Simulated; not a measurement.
**How fast does Mg move in SiC?**

Theory: DFT PBE, scalar-relativistic, plane waves, PAW. Settings: 420 eV cutoff, 2×2×2 k-mesh, shifted by half a step, Gaussian smearing of 0.02 eV, no spin polarisation.

Host crystal, relaxed:

```
CELL_PARAMETERS angstrom
0.00000 2.18986 2.18986
2.18986 0.00000 2.18986
2.18986 2.18986 0.00000
ATOMIC_POSITIONS crystal
Si 0.25000 0.25000 0.25000
C 0.00000 0.00000 0.00000
```

In a supercell of 32 host sites with charge +2, interstitial Mg hops to an equivalent place, moving 3.10 Å. Climbing-image nudged elastic band at fixed cell; the order of the saddle wasn't checked, and the small cell leaves errors of about a tenth of an eV.

```
image path (Å) E − E(0) (eV)
    0      0.00          0.000
    1      0.76          1.893
    2      1.52          2.232
    3      2.28          1.514
    4      3.04          2.581
    5      3.63          1.326
    6      4.23          0.000
```

**Question.** What are the barriers forward and back, and what attempt frequency does the shape suggest?

**Answer.** Forward 2.58 eV, back 2.58 eV, the ends being level. For a sinusoidal profile E_b sin²(πx/l), with the Mg atom alone moving, ν = (1/l)√(E_b/2m) = 7.3×10¹² s⁻¹, within an order of magnitude of the customary 10¹³ s⁻¹; a true prefactor needs the vibrations at the minimum and at the saddle.

**Question.** With ν = 10¹³ s⁻¹, give the forward jump rate along this one path, the wait 1/k for that jump, the diffusivity D ≈ l²k and the distance √(Dt) covered in an hour at 300, 600 and 1000 K, taking the host as solid throughout.

**Answer.** k = ν exp(−E_b/k_BT):
| T (K) | k (1/s) | wait (s) | D (cm²/s) | √(Dt) in 1 h (nm) |
| --- | --- | --- | --- | --- |
| 300 | 4.3×10⁻³¹ | 2.3×10³⁰ | 4.1×10⁻⁴⁶ | 1.2×10⁻¹⁴ |
| 600 | 2.1×10⁻⁹ | 4.8×10⁸ | 2.0×10⁻²⁴ | 8.5×10⁻⁴ |
| 1000 | 0.98 | 1.0 | 9.4×10⁻¹⁶ | 18 |

D = l²k holds for six equivalent jumps in three dimensions (z l²k/6) and is a scale otherwise. Long-range transport needs a connected net of such jumps, and traps slow it. D is that of an interstitial already there. An error of 0.1 eV in the barrier changes k by a factor of 48 at 300 K and 3.2 at 1000 K.

Cost: 1 run of about 12 core-minutes, on Intel Xeon Platinum 8488C (Sapphire Rapids) (shared hosts).